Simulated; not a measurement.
# YSF: 33S NMR of the central transition

Cell: a structure deposited in the COD, its atoms then relaxed with PBE in this cell.

Space group P6_3/mmc (No. 194); a = 4.0620, c = 16.6930 Å, γ = 120.00°.

| site | Wyckoff | site symmetry | x | y | z |
| --- | --- | --- | --- | --- | --- |
| Y1 | 2a | -3m. | 0.0000 | 0.0000 | 0.0000 |
| Y3 | 2c | -6m2 | 0.3333 | 0.6667 | 0.2500 |
| S | 4f | 3m. | 0.3333 | 0.6667 | 0.0855 |
| F9 | 2b | -6m2 | 0.0000 | 0.0000 | 0.2500 |
| F11 | 2d | -6m2 | 0.3333 | 0.6667 | 0.7500 |

One atom of each set is listed.

Level of theory: DFT, PBE, plane waves and PAW, scalar-relativistic, 420 eV cutoff, Γ-centred 6×6×2 k-points, Fermi–Dirac smearing 0.02 eV.

33S has I = 3/2 and Q = -69.40 mb (Pyykkö 2018); at 16.4 T its Larmor frequency is ν₀ = 53.7 MHz. Only the quadrupole interaction is simulated: positions count from each site's isotropic chemical shift, and J coupling is left out, as are shift anisotropy and dipolar coupling, which fast spinning averages.

Problem. Give C_Q, η, the quadrupolar product P_Q = |C_Q|(1 + η²/3)^½, the second-order isotropic shift and the breadth of the pattern (fast magic-angle spinning) for each S site.

Solution. 

```
site    first shell  C_Q (MHz)     η  P_Q (MHz)  δ_QIS (ppm)  breadth (kHz)
   S  4 Y at 2.75 Å      -1.55  0.00       1.55        -20.8           2.39
```

δ_QIS = −(ν_Q²/30ν₀²)[I(I+1) − 3/4](1 + η²/3) × 10⁶ ppm with ν_Q = 3|C_Q|/[2I(2I−1)]; it falls as 1/B₀² in ppm, and the breadth as 1/B₀ in kHz.

An axis of threefold or higher order runs through S, so V_zz lies along it and η is zero.

Without spin–orbit coupling (the program notes it for Y) the gradients can shift by some per cent, and by up to a factor of two, as the program warns.

The run behind this (12 atoms in its input) took 38 s of wall time on one thread of Arm Neoverse V1. The command was `dft run input.yaml --threads 1 --pin off --max-ram 2560MiB --backend cpu --events-out ev --progress --plain --runs-dir out`. The host was shared with other jobs. The program was a development build.
